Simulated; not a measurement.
Crystal: GaAs.

```xyz
2
Lattice="2.6751 0.0000 0.0000 0.0000 5.2695 0.0000 0.0000 0.0000 2.8221" Properties=species:S:1:pos:R:3 pbc="T T T"
As    0.0000    0.0000    0.0017
Ga    0.0000    2.6347    1.8326
```

Measurements of this composition are mostly on another form, of space group No. 216.

Base run:

```yaml
Program: an electronic-structure code
Functional: PBEsol
Potentials_or_basis: all-electron LAPW, scalar-relativistic
Cutoff: 259 eV (chosen from the basis error)
Basis_error_allowed: 0.001 eV/atom
k_mesh: 10 × 5 × 9
Occupations: fermi-dirac, width 0.05 eV
Spin: no spin polarisation
```

Its results: pressure -3.5 GPa; largest force 0.073 eV/Å.

Question: The run is repeated on the same cell with these changes: functional from PBEsol to LDA. What comes out?

Answer: Pressure -5.2 GPa; largest force 0.098 eV/Å.

LDA binds more tightly than PBEsol, so the same cell stands under less pressure.

Wall times with 2 atoms in the input: LDA band structure, 51 s; PBEsol band structure, 51 s. They ran on one thread of Arm Neoverse V1. This isn't a like-for-like benchmark. The hosts were shared with other jobs. The program was a development build.
